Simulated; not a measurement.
Crystal: Pd.

```
Pd
1.0
     2.76256    0.00000    0.00000
    -1.38128    2.39245    0.00000
     0.00000    0.00000    9.11839
Pd
4
Direct
  0.66667 0.33333 0.75000
  0.00000 0.00000 0.50000
  0.33333 0.66667 0.25000
  0.00000 0.00000 0.00000
```

This isn't the form of Pd at room conditions, which is fcc.

Program: an electronic-structure code. Alike in all runs: task band structure; potentials or basis all-electron LAPW, scalar-relativistic; no spin polarisation; cell as given; k mesh 11 × 11 × 3; cutoff (eV) 245; smearing fermi-dirac 0.05 eV; basis error allowed 0.002 eV/atom.

Task: Order these runs on this cell by their pressure, lowest first.
A. level LDA
B. level PBEsol
C. level r2SCAN

Result: A (-11.6 GPa), B (-6.0 GPa), C (-1.1 GPa).

Timing: 3 timed runs behind this (inputs of 4 atoms) took 37 to 40 s of wall time each, on 2 threads of AMD EPYC 7R43 (Zen 3). The hosts were shared, and the program was a development build.
